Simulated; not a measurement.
HfS₂: course of a relaxation

Method: DFT PBE+D3(BJ), scalar-relativistic, plane waves, PAW. Settings: 420 eV cutoff, 9×9×6 k-mesh, Gaussian smearing of 0.02 eV, no spin polarisation.

What was changed: uniaxial strain along a, with b, c and atoms relaxed: +3.0 %.

Spin–orbit coupling is left out, which can shift energies with elements as heavy as these.

Command:

```bash
dft run input.yaml --threads 1 --pin off --max-ram 1331MiB --backend cpu --events-out ev --progress --plain --runs-dir out
```

Input:

```yaml
crystal:
  lattice:
    - [3.7145356327, 0.0, 0.0]
    - [-1.8572678163, 3.0997627228, 0.0]
    - [0.0, 0.0, 5.7268324302]
  atoms:
    - { symbol: Hf, position: [0.0, 0.0, 0.0] }
    - { symbol: S, position: [0.6654364779, 0.3307311414, 0.7486611444] }
    - { symbol: S, position: [0.3345635221, 0.6692688586, 0.2513388556] }
basis:
  ecutwfc: 420
kpoints:
  mp_grid: { grid: [9, 9, 6] }
hamiltonian:
  xc: pbe
  dispersion: d3bj
scf:
  occupations: { method: gaussian, width: 0.02 }
output:
  forces: true
  stress: true
  eigenvalues: true
relax:
  adjacent_minimum: "off"
  f_tol: 0.008
  max_steps: 40
  cell: { stress_tol: 0.015, fix: [a, angles] }
```

F is the free energy. Steps run on the plane waves of an earlier cell, but the last one, and at times one on the way, on a freshly chosen basis, so a repeated geometry can differ a little in energy. The held parts of the cell keep their stress, so P needn't end at zero.

Steps:

```
step F − F(1) (eV) largest force component (eV/Å) V (Å³/atom) P (GPa)
   1         0.0000                           0.070       21.980    -1.22
   2        -0.0005                           0.054       22.109    -1.09
   3        -0.0008                           0.011       22.103    -1.37
   4        -0.0008                           0.001       22.073    -1.27
   5        -0.0008                           0.001       22.073    -1.27
```

Relaxed structure:

```xyz
3
Lattice="3.7145 -0.0020 0.0000 -1.8590 3.1064 0.0000 0.0000 0.0000 5.7407" Properties=species:S:1:pos:R:3 pbc="T T T"
Hf    0.0000    0.0000    0.0000
S     1.8571    1.0180    4.3044
S    -0.0015    2.0864    1.4363
```

Symmetry: C2/m, No. 12, monoclinic system. Conventional cell: a = 6.211 Å, b = 3.715 Å, c = 5.741 Å, α = 90.00°, β = 90.00°, γ = 90.00°. Around Hf (site symmetry 2/m) lie 6 S at 2.53 to 2.56 Å. S (site symmetry m) has 3 Hf at 2.53 to 2.56 Å as nearest neighbours.

The run converged. The run took roughly 3 core-minutes.